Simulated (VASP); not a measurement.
Set up this calculation in VASP 6.6.1, as the native input.

```
Task                   : single point
Functional             : PBEsol
Potentials or basis    : VASP PAW PBE potentials, release 64 (Ti_sv, Pd)
Cutoff                 : 520 eV
k mesh                 : 14 × 14 × 14
Occupations            : gaussian, width 0.15 eV
Spin                   : no spin polarisation
Dipole correction      : no
Further INCAR settings : ALGO = Normal; EDIFF = 1e-07; NBANDS = 18
```

The structure of TiPd lies in POSCAR:

```
TiPd
1.0
    3.1318735477      0.0000000000      0.0000000000
    0.0000000000      3.1318735477      0.0000000000
    0.0000000000      0.0000000000      3.1318735477
Ti Pd
1 1
Direct
    0.5000000000      0.5000000000      0.5000000000
    0.0000000000      0.0000000000      0.0000000000
```

The input as run:

INCAR

```
  ALGO = Normal
  EDIFF = 1E-7
  ENCUT = 520
  GGA = PS
  ISIF = 2
  ISMEAR = 0
  LASPH = T
  LCHARG = F
  LREAL = F
  LWAVE = F
  NBANDS = 18
  NELM = 100
  PREC = Accurate
  SIGMA = 0.15
```

KPOINTS

```
k-points
0
Gamma
  14 14 14
```

Potentials or basis: VASP PAW PBE potentials, release 64 (Ti_sv, Pd).

Run with:

```bash
$ cat potpaw_PBE.64/Ti_sv/POTCAR potpaw_PBE.64/Pd/POTCAR > POTCAR
$ mpirun -np 1 vasp_std > vasp.out
```

It gave:

* Pressure: 0.0 GPa
* Band gap on the k mesh: none (metal or under the smearing width)

Caveat: the PAW data sets were made with another functional, which shifts forces and pressure a little.

Wall time 16 s on 1 thread of Intel(R) Xeon(R) 6975P-C (Granite Rapids) (shared host), peak memory 0.19 GiB.
